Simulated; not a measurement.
# Fixed-spin-moment curve of FeS

FeS is taken as a measured crystal structure (space group P6_3/mmc), 4 atoms in the cell. The computed pressure is over 10 GPa in size, so the cell is far from the computed equilibrium volume. Source: COD entry 1504400; the sample's temperature and pressure aren't taken into account, and it need not be the stable phase.

```
Fe S
1.0
     3.44500    0.00000    0.00000
    -1.72250    2.98346    0.00000
     0.00000    0.00000    5.76300
Fe S
2 2
Direct
  0.00000 0.00000 0.00000
  0.00000 0.00000 0.50000
  0.33333 0.66667 0.25000
  0.66667 0.33333 0.75000
```

Numbers behind element symbols give the atom's place in this list.

Level of theory: DFT, LDA, PAW, plane waves, scalar-relativistic (development build ahead of 0.2.0).

```yaml
plane_wave_cutoff: 420 eV
k_point_mesh: 7×7×4 (Γ-centred)
occupations: Gaussian smearing, 0.02 eV
```

Moments by site are taken inside atomic spheres; the rest lies between them.

For a metal this mesh leaves errors of several meV/atom.

The total moment of the cell is held fixed (separate Fermi levels for the two spins), shared at the start among the Fe atoms with one sign; no search for lower states follows. Energies are free energies per cell above the lowest run, the runs with a free moment included. Each row is one local solution, which need not be the lowest state at that M. The run at M = 0 starts without moments and gives the spin-unpolarised solution; a state with cancelling moments wasn't tried, and may lie lower.

The run at M = 6.00 μB took 2.5 s on 2 threads of Arm Neoverse V1 (shared host), peak memory 0.35 GiB.

```csv
fixed M (μB/cell),F − F(lowest) (meV/cell),moments of Fe1 Fe2 S3 S4 (μB)
0.00,513,0.00 0.00 0.00 0.00
2.00,335,1.01 1.01 -0.02 -0.02
4.00,50,1.95 1.95 0.01 0.01
6.00,57,2.73 2.73 0.14 0.14
8.00,?,?
10.00,4819,3.82 3.82 0.59 0.59
```

**Question.** Fill in the row for M = 8.00 μB.

**Answer.** 586 meV; moments Fe1 3.36, Fe2 3.36, S3 0.38, S4 0.38 μB.

**Question.** Where do runs with a free total moment end?

**Answer.** “parallel moments scaled by 0.1, free total moment [Fe1 0.40, Fe2 0.40 μB]” ends at 5.03 μB, 0 meV; “parallel moments, free total moment [Fe1 4.00, Fe2 4.00 μB]” ends at 5.02 μB, 0 meV. No free run was started from opposed moments.
